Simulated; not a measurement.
# Mo5Si3 (I4/mcm): from the first guess to the electronic structure

What volume does Mo5Si3 (I4/mcm) take, and is it a metal or an insulator at this level? The pressure is brought towards zero step by step, and the electronic structure follows.

Program: an electronic-structure code. Level of theory: DFT PBE, scalar-relativistic, plane waves, PAW. These are calculated values, not measurements.

**The experiment to reproduce.**

Mo₅Si₃ is a metallic silicide of space group I4/mcm, in which straight chains of Mo and of Si run along the short c axis, with neighbours c/2 apart, and are bound together by further Mo atoms through Mo–Si and Mo–Mo bonds. Powder X-ray refinement at room temperature, on arc-melted material annealed at 1600 °C, gives a = 9.648 ± 0.001 Å and c = 4.903 ± 0.001 Å [1]. A reference work lists 9.642 and 4.905 Å [2]; the phase has a narrow range of composition, with which both sets may shift slightly.

The metallic character shows in the resistivity of an undoped polycrystal, about 0.22 mΩ cm at 300 K and falling steadily on cooling, with no superconducting transition down to about 2 K [3]. Low-temperature specific heat of an arc-melted polycrystal gives a Sommerfeld coefficient of 23.9 mJ mol⁻¹ K⁻² in the table and 24.2 in the text [1]. The table's unit reads per mole of atoms, but the size fits a mole of formula units.

The lattice term of the specific heat, measured on a polycrystal, corresponds to a Debye temperature of 619 K [3]. Compiled thermochemical values are a molar heat capacity of 43.09 cal mol⁻¹ K⁻¹ at 293 K [4] and a standard enthalpy of formation from the elements of −310 kJ/mol [5].

Against a static calculation, thermal expansion and zero-point motion lengthen both axes slightly, and electron–phonon coupling raises the Sommerfeld coefficient above its band value.

Sources

[1] "Doping-induced superconductivity in the topological semimetal Mo5Si3" (2020, arXiv:2010.16007)
[2] a printed reference work, on crystal structures of refractory silicides and phosphides
[3] "Strong-Coupling Superconductivity with $T_c$ $\sim$ 10.8 K Induced by P Doping in the Topological Semimetal Mo$_5$Si$_3$" (2022, arXiv:2208.02392)
[4] a printed reference work, on specific heat of refractory nitrides, aluminides and silicides
[5] a printed reference work, on thermodynamic data of molybdenum compounds

The values used for the comparison:

From “Doping-induced superconductivity in the topological semimetal Mo5Si3”, 2020, arxiv:2010.16007, for a powder of Mo5Si3 at 300 K: lattice constant a 9.648 ± 0.001 Å; lattice constant c 4.903 ± 0.001 Å.

The runs below are set against these values where they give the same quantity.

**1. The starting structure**

It takes space group I4/mcm (No. 140, tetragonal). Conventional cell: a = 9.620 Å, b = 9.620 Å, c = 4.900 Å, α = 90.00°, β = 90.00°, γ = 90.00°. Si (site symmetry 422) is surrounded by 2 Si at 2.45 Å and 8 Mo at 2.57 Å. Si (site symmetry m2m) is surrounded by 10 Mo at 2.51 to 2.81 Å. Around Mo (site symmetry -42m) lie 2 Mo at 2.45 Å and 4 Si at 2.62 Å. Mo (site symmetry m) is surrounded by 6 Si at 2.51 to 2.81 Å and 3 Mo at 2.76 to 2.83 Å.

As a file:

```
Si Mo
1.0
    -4.81000    4.81000    2.45000
     4.81000   -4.81000    2.45000
     4.81000    4.81000   -2.45000
Si Mo
6 10
Direct
  0.25000 0.25000 0.00000
  0.75000 0.75000 0.00000
  0.67000 0.17000 0.84000
  0.17000 0.33000 0.50000
  0.33000 0.83000 0.16000
  0.83000 0.67000 0.50000
  0.75000 0.25000 0.50000
  0.25000 0.75000 0.50000
  0.22300 0.07400 0.29700
  0.07400 0.77700 0.85100
  0.77700 0.92600 0.70300
  0.92600 0.22300 0.14900
  0.27700 0.57400 0.85100
  0.42600 0.27700 0.70300
  0.72300 0.42600 0.14900
  0.57400 0.72300 0.29700
```

**2. Full relaxation**

Contents of input.yaml:

```yaml
crystal:
  lattice:
    - [-4.81, 4.81, 2.45]
    - [4.81, -4.81, 2.45]
    - [4.81, 4.81, -2.45]
  atoms:
    - { symbol: Si, position: [0.25, 0.25, 0.0] }
    - { symbol: Si, position: [0.75, 0.75, 0.0] }
    - { symbol: Si, position: [0.67, 0.17, 0.84] }
    - { symbol: Si, position: [0.17, 0.33, 0.5] }
    - { symbol: Si, position: [0.33, 0.83, 0.16] }
    - { symbol: Si, position: [0.83, 0.67, 0.5] }
    - { symbol: Mo, position: [0.75, 0.25, 0.5] }
    - { symbol: Mo, position: [0.25, 0.75, 0.5] }
    - { symbol: Mo, position: [0.223, 0.074, 0.297] }
    - { symbol: Mo, position: [0.074, 0.777, 0.851] }
    - { symbol: Mo, position: [0.777, 0.926, 0.703] }
    - { symbol: Mo, position: [0.926, 0.223, 0.149] }
    - { symbol: Mo, position: [0.277, 0.574, 0.851] }
    - { symbol: Mo, position: [0.426, 0.277, 0.703] }
    - { symbol: Mo, position: [0.723, 0.426, 0.149] }
    - { symbol: Mo, position: [0.574, 0.723, 0.297] }
basis:
  ecutwfc: 420
  ecutrho_ratio: 4
kpoints:
  mp_grid: { grid: [8, 8, 8] }
hamiltonian:
  xc: pbe
scf:
  occupations: { method: gaussian, width: 0.05 }
output:
  forces: true
  stress: true
  eigenvalues: true
relax:
  f_tol: 0.01
  max_steps: 60
  cell: { stress_tol: 0.04 }
```

Started as:

```
$ dft run input.yaml --threads 4 --pin off --max-ram 10240MiB --backend cpu --events-out ev --progress --plain --runs-dir out
```

Log:

```text
Warning: RAYON_NUM_THREADS=4 ignored (pool sized by the plan → 4); use --threads N
Engine: dft, aarch64-unknown-linux-gnu
Pseudopotentials: kind: paw
Pseudopotential: Si, paw, valence charge 4, recommended cutoff 420 eV (normal), Si.paw
Pseudopotential: Mo, paw, valence charge 14, recommended cutoff 420 eV (normal), Mo.paw
Functional definition: PBE
  parameter kappa = 0.804
  parameter beta = 0.06672455060314922
  exchange = pbe_x(kappa = kappa, mu = beta*pi^2/3)
  correlation = pbe_c(beta = beta)
Crystal: 16 atoms, lattice volume = 226.734 Å³
Basis set: ecut = 420 eV, 4397 PW (Γ), exchange–correlation on 100×100×100 points (8 copies of the dense FFT grid, shifted against one another)
Bands: 99, of which v1, the nominal top of the filled ones, is band 82 counted from 1 (81 counted from 0)
Symmetry: 16 space group operations
Space group: I4/mcm (ITA 140), of the structure as read, at distance tolerance 6.1e-5 Å
k-points: 59 of 512
Non-local potential: Si, projectors of the file, l = 0: 2, l = 1: 2, l = 2: 2
Non-local potential: Mo, projectors of the file, l = 0: 3, l = 1: 2, l = 2: 2, l = 3: 1
PAW form: soft (Blöchl's): semilocal exchange-correlation on the pseudo side does not see the compensation charge
PAW one-centre angular grid: Si, 110 points (default); XC on 64 Gauss nodes
PAW one-centre angular grid: Mo, 590 points (default); XC on 64 Gauss nodes
Initial density: superposition of atomic densities (neutral atoms: chi_scale 0, normalization atom), corrected by the library's trained network
Initial wavefunctions: pseudopotential atomic-orbital guess
Functional: x = pbe(κ = 0.804, μ = 0.2195149727645171), c = pbe(β = 0.06672455060314922)
SCF iter   1: F=—  HF=-53381.366348 eV  |F-HF|=—  |Δ(HF+E_count)|=         —  Δρ=5.92e-3  dr2=5.22e-2  ethr=1.77e-3  ⟨swp⟩=6.0  Hψ=21131  notcnv=0  defer=11
preconditioner: auto → Kerker (q_TF=auto, 2.585 Å⁻¹)  [metal: Δε(μ)=0.007 eV  Ē_g=5.379 eV  σ=0.050 eV  W_gap=0.08  n_scr=54 (ndim 8)  ℏωp=22.6 eV  f_vac=0.000  D(μ)=9.21/eV (n_scr^D=74)]
SCF iter   2: F=—  HF=-53381.363099 eV  |F-HF|=—  |Δ(HF+E_count)|=   3.25e-3  Δρ=3.30e-3  dr2=1.61e-2  ethr=3.18e-5  ⟨swp⟩=1.8  Hψ=7432  notcnv=0  defer=78
SCF iter   3: F=—  HF=-53381.361227 eV  |F-HF|=—  |Δ(HF+E_count)|=   1.87e-3  Δρ=4.63e-4  dr2=3.84e-4  ethr=9.81e-6  ⟨swp⟩=2.0  Hψ=7260  notcnv=0  defer=78
SCF iter   4: F=—  HF=-53381.361196 eV  |F-HF|=—  |Δ(HF+E_count)|=   3.13e-5  Δρ=1.17e-4  dr2=2.79e-5  ethr=2.34e-7  ⟨swp⟩=2.0  Hψ=7706  notcnv=0  defer=78
SCF iter   5: F=—  HF=-53381.361361 eV  |F-HF|=—  |Δ(HF+E_count)|=   1.66e-4  Δρ=2.36e-5  dr2=1.40e-6  ethr=1.70e-8  ⟨swp⟩=2.4  Hψ=8129  notcnv=0  defer=78
SCF iter   6: F=-53381.361361 eV  HF=-53381.361361 eV  |F-HF|=3.51e-8  |Δ(HF+E_count)|=   9.89e-8  Δρ=4.77e-6  dr2=6.52e-8  ethr=6.10e-11  ⟨swp⟩=8.4  Hψ=24778  notcnv=0
SCF 1 converged in 6 iterations: F = -53381.361361 eV  dr2 = 6.52e-8
relax step   1: F+E_penalty+E_count = -53381.36136119 eV  Δ(F+E_penalty+E_count) = +0.000e0 eV  max|allowed force component| = 2.598e-1 eV/Å  Δτ_max = 0.0000 Å  P = +4.173 GPa  Ω = 226.734 Å³  (6 SCF iters, dr2 threshold 1.00e-7 eV, accepted)
[... 14 lines left out ...]
relax step   2: F+E_penalty+E_count = -53381.43778952 eV  Δ(F+E_penalty+E_count) = -7.643e-2 eV  max|allowed force component| = 1.200e-1 eV/Å  Δτ_max = 0.0451 Å  P = -2.836 GPa  Ω = 233.410 Å³  energy of the carried Pulay correction = -1.793e-3 eV  (6 SCF iters, dr2 threshold 1.60e-6 eV, accepted)
[... 13 lines left out ...]
relax step   3: F+E_penalty+E_count = -53381.47055574 eV  Δ(F+E_penalty+E_count) = -3.277e-2 eV  max|allowed force component| = 2.987e-2 eV/Å  Δτ_max = 0.0111 Å  P = -0.188 GPa  Ω = 230.751 Å³  energy of the carried Pulay correction = -1.085e-3 eV  (6 SCF iters, dr2 threshold 1.60e-6 eV, accepted)
[... 12 lines left out ...]
relax step   4: F+E_penalty+E_count = -53381.47111329 eV  Δ(F+E_penalty+E_count) = -5.576e-4 eV  max|allowed force component| = 3.757e-3 eV/Å  Δτ_max = 0.0026 Å  P = +0.005 GPa  Ω = 230.558 Å³  energy of the carried Pulay correction = -1.034e-3 eV  (6 SCF iters, dr2 threshold 4.50e-7 eV, accepted)
[... 16 lines left out ...]
relax step   5: F+E_penalty+E_count = -53381.47214351 eV  Δ(F+E_penalty+E_count) = -1.030e-3 eV  max|allowed force component| = 3.760e-3 eV/Å  Δτ_max = 0.0000 Å  P = +0.006 GPa  Ω = 230.558 Å³  stress off target by 3.32e-2 GPa  SCF on the basis re-selected at this cell (its energy is not comparable with the rows above)  (8 SCF iters)
basis re-selected at this cell: Δ(F+E_penalty+E_count) = -1.030e-3 eV, ΔP = +0.001 GPa vs the last step (what re-selecting the basis moved, of the pressure what is left beyond the Pulay correction that the steps carried, after the strain that the cell walked since its last selection, with what the two solves' SCF thresholds leave and, on support functions, any second-order correction that the steps lacked; it is no measure of the basis error at this ecutwfc). This SCF's stress stands 3.32e-2 GPa from its target on what of the cell is left free (relax.cell.stress_tol is 4.00e-2 GPa) and its largest allowed force component is 3.76e-3 eV/Å (relax.f_tol is 1.00e-2 eV/Å): within both
SCF converged after 8 iterations
Free energy (F): -53381.472144 eV
Harris-Foulkes:  -53381.472144 eV  (|F-HF|=7.28e-12)
Internal energy: -53381.463432 eV  (E = F + TS)
E sigma→0 (E₀):  -53381.467788 eV
Entropy (-TS):   -0.008712 eV (-0.544 meV/atom)
Fermi energy:    18.417148 eV
--- Per-component energies (eV) ---
  E_band       = -641.884301
  E_kinetic    = 4684.312294
  E_local      = -9717.141581  (includes V_loc(G=0)·N_el)
  E_nonlocal   = 1580.101726
  E_hartree    = 3428.346570
  E_xc         = -2180.619287
  E_vxc        = -2590.493254  (∫ρ·V_xc dr)
  E_paw        = -35090.564616  (= ΣΔE_a)
  E_vpaw       = -1455.357007  (= ΣTr[D̂ρ^β])
  E_aug_tail   = 0.000381  (compensation charges beyond the density's cutoff)
  E_ewald      = -16085.898919
  E_smearing   = -0.008712  (= −TS)
  E_closure    = 0.000000  (closes the sum)
  Σ components = -53381.472144   (vs F -53381.472144, Δ=0.00e0)
--- Forces (eV/Å), atoms counted from 1 ---
  atom   1  Si    -0.00000000     0.00000000     0.00000000
  atom   2  Si    -0.00000000     0.00000000     0.00000000
  atom   3  Si     0.00375993     0.00375993     0.00000000
  atom   4  Si    -0.00375993     0.00375993    -0.00000000
  atom   5  Si    -0.00375993    -0.00375993    -0.00000000
  atom   6  Si     0.00375993    -0.00375993    -0.00000000
  atom   7  Mo     0.00000000     0.00000000     0.00000000
  atom   8  Mo     0.00000000     0.00000000     0.00000000
  atom   9  Mo     0.00171026     0.00109516     0.00000000
  atom  10  Mo    -0.00109516     0.00171026     0.00000000
  atom  11  Mo    -0.00171026    -0.00109516     0.00000000
  atom  12  Mo     0.00109516    -0.00171026    -0.00000000
  atom  13  Mo     0.00171026    -0.00109516     0.00000000
  atom  14  Mo    -0.00109516    -0.00171026    -0.00000000
  atom  15  Mo    -0.00171026     0.00109516     0.00000000
  atom  16  Mo     0.00109516     0.00171026     0.00000000
  max |Σ_I F_I| component: 8.67e-18 eV/Å
--- Stress (GPa, compression-positive) ---
       -0.007935       0.000000      -0.000000
        0.000000      -0.007935       0.000000
        0.000000      -0.000000       0.033175
  P = ⅓ Tr σ = 0.0058 GPa (0.058 kbar)
--- Band table (eV; the first three rows and the last of 59) ---
  k-point 0: bands = ["-42.7803", "-42.6838", "-42.6569", "-42.6569", "-42.6191", "-42.6069", "-42.5827", "-42.5827", "-42.5579", "-42.4180", "-18.0083", "-17.0795", "-17.0735", "-17.0735", "-17.0419", "-17.0398", "-17.0398", "-16.9471", "-16.9262", "-16.9001", "-16.9001", "-16.8166", "-16.7629", "-16.7588", "-16.6991", "-16.6991", "-16.6160", "-16.6160", "-16.6051", "-16.5937", "-16.5497", "-16.5497", "-16.5381", "-16.5089", "-16.5089", "-16.4784", "-16.4724", "-16.4724", "-16.4500", "-15.7547", "6.8012", "8.5269", "9.5521", "9.8796", "9.8796", "11.6670", "12.2659", "12.3199", "12.3199", "12.6811", "13.6775", "13.6775", "13.7608", "13.8998", "13.9111", "13.9310", "13.9724", "13.9724", "14.6182", "14.6305", "14.6305", "14.7408", "14.7408", "14.9809", "14.9810", "15.2480", "15.5697", "15.5697", "15.8503", "16.3077", "16.3077", "16.3597", "16.3808", "16.4204", "16.7051", "17.2803", "17.2803", "17.9223", "18.2258", "18.2258", "18.6714", "18.7186", "18.9242", "18.9242", "19.1154", "19.2829", "19.2829", "19.3456", "19.3998", "19.9060", "20.1836", "20.3988", "20.3988", "20.4222", "20.9297", "20.9297", "20.9604", "21.0279", "21.0279"]
[... 3 lines left out ...]
--- Relaxed structure (4 steps of the walk, 4 accepted, 1 SCFs on fresh bases) ---
  F+E_penalty+E_count = -53381.47214351 eV   max|allowed force component| = 3.760e-3 eV/Å   (the final SCF, on the basis selected at the relaxed cell)
  cell:  # Å, volume = 230.5583 Å³
    - [-4.8412865315295255, 4.8412865315295255, 2.459229978305632]
    - [4.8412865315295255, -4.8412865315295255, 2.459229978305632]
    - [4.8412865315295255, 4.8412865315295255, -2.459229978305632]
  atoms:
    - { symbol: Si, position: [0.25, 0.25, -2.6777951671903384e-20] }
    - { symbol: Si, position: [0.75, 0.75, -2.6777951671903405e-20] }
    - { symbol: Si, position: [0.667199201234442, 0.167199201234442, 0.834398402468884] }
    - { symbol: Si, position: [0.1671992012344421, 0.33280079876555796, 0.5] }
    - { symbol: Si, position: [0.3328007987655579, 0.8328007987655579, 0.16560159753111584] }
    - { symbol: Si, position: [0.8328007987655579, 0.6671992012344422, 0.5] }
    - { symbol: Mo, position: [0.7500000000000001, 0.24999999999999994, 0.5000000000000001] }
    - { symbol: Mo, position: [0.24999999999999994, 0.7500000000000001, 0.5000000000000001] }
    - { symbol: Mo, position: [0.22416175082968406, 0.07679160365082077, 0.30095335448050486] }
    - { symbol: Mo, position: [0.07679160365082077, 0.7758382491703159, 0.8526298528211367] }
    - { symbol: Mo, position: [0.775838249170316, 0.9232083963491793, 0.699046645519495] }
    - { symbol: Mo, position: [0.9232083963491792, 0.2241617508296841, 0.14737014717886326] }
    - { symbol: Mo, position: [0.2758382491703159, 0.5767916036508208, 0.8526298528211367] }
    - { symbol: Mo, position: [0.4232083963491792, 0.2758382491703159, 0.699046645519495] }
    - { symbol: Mo, position: [0.724161750829684, 0.42320839634917923, 0.14737014717886326] }
    - { symbol: Mo, position: [0.5767916036508207, 0.7241617508296839, 0.3009533544805048] }
```

Run time: 1.9 min. Hardware: 4 threads of Arm Neoverse V1, shared host; peak memory 1.4 GiB.

Step by step:

| step | energy from step 1 (meV/atom) | largest force component (eV/Å) | pressure (GPa) | volume (Å³/atom) |
| --- | --- | --- | --- | --- |
| 1 | 0.0 | 0.260 | 4.17 | 14.171 |
| 2 | -4.8 | 0.120 | -2.84 | 14.588 |
| 3 | -6.8 | 0.030 | -0.19 | 14.422 |
| 4 | -6.9 | 0.004 | 0.01 | 14.410 |
| 5 | -6.9 | 0.004 | 0.01 | 14.410 |

Step 1 is the start. Step 5 repeats the geometry before it on a plane-wave basis chosen anew for the final cell, which shifts the energy by -0.1 meV/atom. The run keeps the 16 symmetry operations that it found, so it can't reach a distortion that breaks them.

This gives: volume 14.410 Å³/atom, pressure 0.01 GPa, no gap.

**3. The cell, before and after**

The cell before and after:

| cell as typed | before | after | change |
| --- | --- | --- | --- |
| a (Å) | 7.230 | 7.275 | +0.6 % |
| b (Å) | 7.230 | 7.275 | +0.6 % |
| c (Å) | 7.230 | 7.275 | +0.6 % |
| α (°) | 96.59 | 96.56 | -0.03° |
| β (°) | 96.59 | 96.56 | -0.03° |
| γ (°) | 140.39 | 140.48 | +0.10° |
| volume (Å³/atom) | 14.171 | 14.410 | +1.7 % |
| shortest distance (Å) | 2.450 | 2.459 | +0.4 % |
| space group | I4/mcm | I4/mcm | same |

(Continued in part 2 of 2.)
